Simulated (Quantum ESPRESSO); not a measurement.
ZnPt:

```
Pt Zn
1.0
     2.86400    0.00000    0.00000
     0.00000    2.86400    0.00000
     0.00000    0.00000    3.51000
Pt Zn
1 1
Direct
  0.00000 0.00000 0.00000
  0.50000 0.50000 0.50000
```

| Quantity | Value |
| --- | --- |
| Program | Quantum ESPRESSO 7.5 |
| Task | single point |
| Functional | PBE |
| Potentials or basis | SSSP 1.3 efficiency PBE |
| Cutoff | 748 eV |
| Density cutoff | 5987 eV |
| k mesh | 9 × 9 × 8 |
| Occupations | fermi-dirac, width 0.05 eV |
| Spin | no spin polarisation |

On this cell: pressure 2.2 GPa; largest force under 0.003 eV/Å; band gap on the k mesh none (metal or under the smearing width).

The same run follows on a disturbed copy (atoms moved at random, drawn with an rms of 0.05 Å):

```
Pt Zn
1.0
     2.86400    0.00000    0.00000
     0.00000    2.86400    0.00000
     0.00000    0.00000    3.51000
Pt Zn
1 1
Cartesian
  -0.0477 0.0215 -0.0222
  1.3796 1.3924 1.7483
```

Question: What does the disturbed cell give?

Answer: The energy (extrapolated to zero smearing) moves by +4.4 meV/atom; pressure 2.6 GPa; largest force 0.283 eV/Å; band gap on the k mesh none (metal or under the smearing width).

Forces in eV/Å, atoms in the order of the input:
```
Pt  -0.020 -0.260  0.111
Zn   0.020  0.260 -0.111
```

Stress tensor (GPa, compression positive):
```
 2.87  0.02 -0.01
 0.02  2.71 -0.14
-0.01 -0.14  2.07
```

Time and hardware: of two timed runs behind this (PBE single point; inputs of 2 atoms), the shorter took 40 s of wall time and the longer 2.2 min, on one thread of Arm Neoverse V1. Launch command of the longer: `OMP_NUM_THREADS=1 pw.x -in pw.in > pw.out`. The hosts were shared with other jobs, which can slow a run.
